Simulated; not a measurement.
# TiPd: the effect of functional

Crystal: TiPd.

```
CELL_PARAMETERS angstrom
2.79582 0.00000 0.00000
0.00000 2.79582 0.00000
0.00000 0.00000 3.83982
ATOMIC_POSITIONS crystal
Pd 0.50000 0.50000 0.50000
Ti 0.00000 0.00000 0.00000
```

The cell comes from a database or a generator and needn't be the stable form of this composition.

The cell isn't the ideal one: volume scaled by 0.98.

Alike in all runs:

| Quantity | Value |
| --- | --- |
| Program | unnamed code |
| Task | single point |
| Potentials or basis | all-electron LAPW, scalar-relativistic |
| Cutoff | 257 eV (chosen from the basis error) |
| Basis error allowed | 0.001 eV/atom |
| k mesh | 9 × 9 × 7 |
| Occupations | fermi-dirac, width 0.05 eV |
| Spin | no spin polarisation |

One run gave: pressure -5.9 GPa. Which functional did it use?
A. LDA
B. PBEsol
C. r2SCAN

A.

| functional | pressure (GPa) |
| --- | --- |
| LDA | -5.9 |
| PBEsol | -0.7 |
| r2SCAN | 3.4 |

Wall times with 2 atoms in the input: PBEsol single point, 22 s; LDA single point, 25 s; r2SCAN single point, 26 s. They ran on one thread of Intel Xeon at 2.7 GHz. The times give a sense of scale, and aren't a controlled comparison. The hosts were shared, so the times are rough. The program was a development build.
